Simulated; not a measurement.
How the vibrations of MgPd change with volume

Level of theory: DFT LDA, scalar-relativistic, plane waves, PAW. Settings: 420 eV plane-wave cutoff, Γ-centred 14×14×14 mesh, Fermi-Dirac smearing of 0.15 eV. No spin polarisation. Phonons by linear response, acoustic sum rule imposed.

Equilibrium structure at this level:
Space group Pm-3m (No. 221). a = 3.103 Å, b = 3.103 Å, c = 3.103 Å, α = 90.00°, β = 90.00°, γ = 90.00°
```tsv
atom	site	symmetry	x	y	z
Mg	1a	m-3m	0.0000	0.0000	0.0000
Pd	1b	m-3m	0.5000	0.5000	0.5000
```

In a metal, frequencies depend on the k mesh and the smearing, soft modes most.

Cells at 0.98 and 1.02 times the equilibrium volume were relaxed in shape and atoms as far as symmetry leaves them free; γ = −d ln ν / d ln V, modes matched by rank.

Q: Give the optical frequencies at Γ (cm⁻¹) at the three volumes and the mode Grüneisen parameters.

A:
| 0.98 V | V | 1.02 V | γ | degeneracy |
| --- | --- | --- | --- | --- |
| 266 | 256 | 246 | 1.90 | 3 |

Q: What pressures hold the two strained cells, and what bulk modulus follows?

A: 2.45 GPa at 0.98 V and -2.19 GPa at 1.02 V, so B = −dP/d ln V ≈ 116 GPa.

Wall times, where recorded: LDA single point (2 runs, 2 atoms), 2.4 to 2.5 s each; LDA cell relaxation (2 atoms), 11 s; LDA phonon run (3 runs), 31 to 32 s each. They ran on one thread of Arm Neoverse V2. This isn't a like-for-like benchmark. The hosts were shared with other jobs. The program was a development build.
